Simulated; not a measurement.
**BAsO4 (I-4) under several functionals**

Plane-wave DFT with scalar-relativistic PAW potentials. The same structure was relaxed (cell and atoms, symmetry kept) in separate runs at each level. No spin polarisation.

**Question.** How do the levels LDA, PBE, r2SCAN compare?

**Answer.**
```tsv
level	cutoff (eV)	k mesh	V (Å³/atom)	a (Å)	c (Å)	gap (eV)	B0 (GPa)
LDA	420	8×8×8	11.068	4.439	6.742	4.72	52
r2SCAN	500	8×8×8	11.424	4.486	6.814	5.52	56
PBE	420	8×8×8	11.981	4.577	6.862	4.45	–
```

The usual order of volumes, LDA < PBE, holds here (11.068, 11.981 Å³/atom). As a rule LDA overbinds; PBE's gradient term for exchange weakens bonds. r2SCAN lies 4.6 % under PBE in volume. B0 goes from 51.6 to 55.6 GPa as the volume grows by 3.2 %; on one curve with B' = 3.2 the volume alone, B ∝ V^(−B'), would give 46.7 GPa, and the rest of the difference is the functional's own stiffness. Each gap belongs to its own cell, so it mixes the functional's effect with that of the volume; gaps are the least found on the k mesh or on a band path.

Time and hardware: 14 of the runs behind this (inputs of 6 atoms) took 36 s to 3.4 min of wall time each (median 1.9 min), on 1 to 2 threads of various AMD EPYC, Arm Neoverse and Intel Xeon processors. The hosts were shared, and the program was a development build.
